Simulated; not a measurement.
## A run on CuO that went wrong

Intended: CuO, PBE, plane waves and PAW. The input:

```yaml
crystal:
  lattice:
    - [2.34465, -1.7134, 0.0]
    - [2.34465, 1.7134, 0.0]
    - [-0.86055, 0.0, 5.05944]
  atoms:
    - { symbol: Cu, position: [0.0032, 0.4968, 0.0] }
    - { symbol: Cu, position: [0.4968, 0.0032, 0.5] }
    - { symbol: O, position: [0.5714, 0.4056, 0.2537] }
    - { symbol: O, position: [0.4056, 0.5714, 0.7537] }
basis:
  ecutwfc: 420
kpoints:
  mp_grid: { grid: [16, 16, 8] }
hamiltonian:
  xc: pbe
scf:
  occupations: { method: gaussian, width: 0.1 }
  n_extra_bands: 0
output:
  forces: true
  stress: true
  eigenvalues: true
```

Command:

```bash
dft run input.yaml --threads 1 --pin off --max-ram 2560MiB --backend cpu --events-out ev --progress --plain --runs-dir out
```

Output, shortened:

```text
Error: inconsistent input (scf.n_extra_bands, scf.occupations.method): n_bands = 25 leaves no empty band above the 25 bands per channel that the deck's 50 electrons occupy, and the occupations search for the Fermi level (a smearing at a finite width, or tetrahedra): a level found among occupied bands alone can fill a metal as an insulator …
```

Task: What is wrong, and how is it cured?

Result: The fault is no empty bands beside a smearing. A smearing spreads electrons over states above the Fermi level, and these must be among the bands solved. The cure is more bands.

The change to the input:

```diff
 scf:
-  n_extra_bands: 0
```

The mended run converges, with a largest force of 0.757 eV/Å, a pressure of 5.70 GPa.

The mended run took 77 s on 1 thread of Arm Neoverse V2 (shared host), peak memory 0.7 GiB.